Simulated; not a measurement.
The system is ZrO2.

```xyz
12
Lattice="5.2600 0.0000 0.0000 0.0000 5.0680 0.0000 0.0000 0.0000 5.0770" Properties=species:S:1:pos:R:3 pbc="T T T"
Zr    2.7878    3.7148    1.2692
Zr    2.4722    1.3532    3.8077
Zr    0.1578    1.3532    1.2692
Zr    5.1022    3.7148    3.8077
O     3.8345    2.3465    2.5385
O     1.4255    2.7215    0.0000
O     1.2045    2.7215    2.5385
O     4.0555    2.3465    0.0000
O     4.5289    4.7234    2.0003
O     0.7311    0.3446    4.5388
O     1.8989    0.3446    2.0003
O     3.3611    4.7234    4.5388
```

Measurements of this composition are mostly on another form, of space group No. 14.

```yaml
Program: an electronic-structure code
Task: relaxation of cell and atoms
Functional: RPBE
Dispersion: D3(BJ)
Potentials_or_basis: built-in PAW
Cutoff: "420 eV (not typed: the program's choice for these potentials)"
k_mesh: 5 × 5 × 5
Occupations: fermi-dirac, width 0.05 eV
Spin: no spin polarisation
```

At the start: volume 11.28 Å³/atom.

Q: Where does the relaxation end?

A: It ends after 11 steps and the volume is 10.24 Å³/atom (-9.3 %); space group Pca2_1 (No. 29, to 0.05 Å).

The path:
```csv
step,energy change (eV),largest force (eV/Å),volume (Å³)
1,0.0000,0.2261,135.34
2,-0.3532,0.3075,126.68
3,-0.3955,0.2432,127.65
4,-0.4876,0.7886,126.98
5,-0.5508,0.1892,125.54
6,-0.5845,0.0579,123.57
7,-0.5865,0.0140,123.40
8,-0.5867,0.0064,123.37
9,-0.5595,0.0073,123.37
10,-0.5628,0.0064,122.82
11,-0.5603,0.0064,122.82
```

Final structure:
```yaml
crystal:
  lattice:
    - [5.19838, 0.00000, 0.00000]
    - [0.00000, 4.93819, 0.00000]
    - [0.00000, 0.00000, 4.78451]
  atoms:
    - { symbol: Zr, position: [0.53196, 0.73090, 0.28128] }
    - { symbol: Zr, position: [0.46804, 0.26910, 0.78128] }
    - { symbol: Zr, position: [0.03196, 0.26910, 0.28128] }
    - { symbol: Zr, position: [0.96804, 0.73090, 0.78128] }
    - { symbol: O, position: [0.74866, 0.44796, 0.53221] }
    - { symbol: O, position: [0.25134, 0.55204, 0.03221] }
    - { symbol: O, position: [0.24866, 0.55204, 0.53221] }
    - { symbol: O, position: [0.75134, 0.44796, 0.03221] }
    - { symbol: O, position: [0.90183, 0.89011, 0.33051] }
    - { symbol: O, position: [0.09817, 0.10989, 0.83051] }
    - { symbol: O, position: [0.40183, 0.10989, 0.33051] }
    - { symbol: O, position: [0.59817, 0.89011, 0.83051] }
```

Caveat: the plane-wave basis is chosen anew once the cell has moved, so the energies of steps on either side of that aren't comparable; the pressure holds a Pulay correction of +0.7 GPa for the finite cutoff; the PAW data sets come from PBE, with cores solved anew for the run's functional, which leaves a small shift of forces and pressure.

Cost: the RPBE+D3(BJ) cell relaxation behind this (12 atoms in its input) took 93 s of wall time on 4 threads of Arm Neoverse V1, with a peak memory of 0.57 GiB. The command was `dft run input.yaml --threads 4 --pin off --max-ram 11264MiB --backend cpu --events-out ev --progress --plain --runs-dir out`. The host was shared, so the time is rough. The program was a development build.
